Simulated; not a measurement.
Before relaxation, (100) slab as cut from the bulk (PbF2, Fm-3m (No. 225), (1 0 0) face):

```xyz
10
Lattice="4.1711 0.0000 0.0000 0.0000 4.1711 0.0000 0.0000 0.0000 23.8482" Properties=species:S:1:pos:R:3 pbc="T T T"
Pb    2.0855    2.0855    7.5000
F     0.0000    2.0855    8.9747
F     2.0855    0.0000    8.9747
Pb    0.0000    0.0000   10.4494
F     2.0855    0.0000   11.9241
F     0.0000    2.0855   11.9241
Pb    2.0855    2.0855   13.3988
F     0.0000    2.0855   14.8735
F     2.0855    0.0000   14.8735
Pb    0.0000    0.0000   16.3482
```

All numbers below come from DFT PBEsol, scalar-relativistic, plane waves, PAW. Cutoff 420 eV; k points 7×7×1 on the computed 10-atom cell (Γ-centred); Gaussian smearing, width 0.05 eV; no spin polarisation. The cell repeats along c with a dipole correction in the vacuum.

All atoms are free. The cell is fixed. Force threshold 0.02 eV/Å.

Question: Where does it end?

Answer: The energy falls by 0.001 eV in 3 steps, to:

```yaml
crystal:
  lattice:
    - [4.17109, 0.00000, 0.00000]
    - [0.00000, 4.17109, 0.00000]
    - [0.00000, 0.00000, 23.84821]
  atoms:
    - { symbol: Pb, position: [0.50000, 0.50000, 0.31389] }
    - { symbol: F, position: [0.00000, 0.50000, 0.37599] }
    - { symbol: F, position: [0.50000, 0.00000, 0.37599] }
    - { symbol: Pb, position: [0.00000, 0.00000, 0.43820] }
    - { symbol: F, position: [0.50000, 0.00000, 0.50000] }
    - { symbol: F, position: [0.00000, 0.50000, 0.50000] }
    - { symbol: Pb, position: [0.50000, 0.50000, 0.56180] }
    - { symbol: F, position: [0.00000, 0.50000, 0.62401] }
    - { symbol: F, position: [0.50000, 0.00000, 0.62401] }
    - { symbol: Pb, position: [0.00000, 0.00000, 0.68611] }
```

Spin–orbit coupling is left out, which can shift energies with elements as heavy as these.

Wall times: PBEsol cell relaxation (3 atoms), 21 s on one thread of Arm Neoverse N1; PBEsol relaxation (10 atoms), 70 s on one thread (processor not recorded). This isn't a like-for-like benchmark. Some hosts were shared, so the times are rough. The program was a development build.
